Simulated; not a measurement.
**CaFeO$_{2}$: computed properties**

Level of theory: DFT PBE, scalar-relativistic, plane waves, PAW.

Cutoff 420 eV; k points 12×12×12 on the computed 4-atom cell (Γ-centred); Gaussian smearing, width 0.10 eV; collinear spin from starting moments 0 2.82 0.14 0.14 μB.

The structure is relaxed at this level of theory with its symmetry kept. Whether it is the stable form of this composition wasn't checked.

The structure is tetragonal, space group P4/mmm (No. 123). Conventional cell: a = 3.841 Å, b = 3.841 Å, c = 3.225 Å, α = 90.00°, β = 90.00°, γ = 90.00°. Ca (site symmetry 4/mmm) has 8 O at 2.51 Å as nearest neighbours. Fe (site symmetry 4/mmm) has 4 O at 1.92 Å as nearest neighbours. Around O (site symmetry mmm) lie 2 Fe at 1.92 Å.

```
Volume per atom                                                   : 11.89 Å³
Formation energy from the elements' standard states (uncorrected) : -1.988 eV/atom
Kohn–Sham band gap                                                : none (metal)
Density of states at the Fermi level                              : 2.15 states/eV per cell
Löwdin character within 0.5 eV of the Fermi level                 : Fe 3d 81 %, O 2p 13 %
Bader charges (e)                                                 : Ca (1 in the cell) 1.51, Fe (1 in the cell) 1.03, O (2 in the cell) -1.27
Total moment                                                      : 3.00 μB per cell
Site moments (μB; atoms counted from 1 over the whole cell)       : Fe (atom 2) 2.57, O (atom 3) 0.13, O (atom 4) 0.13
```

The cell holds one magnetic atom, so it can only be ferromagnetic; an antiferromagnetic order may lie lower.

Only this magnetic start was tried.

Cost: 1 run of about 1.7 core-minutes, on Arm Neoverse V1 (shared hosts).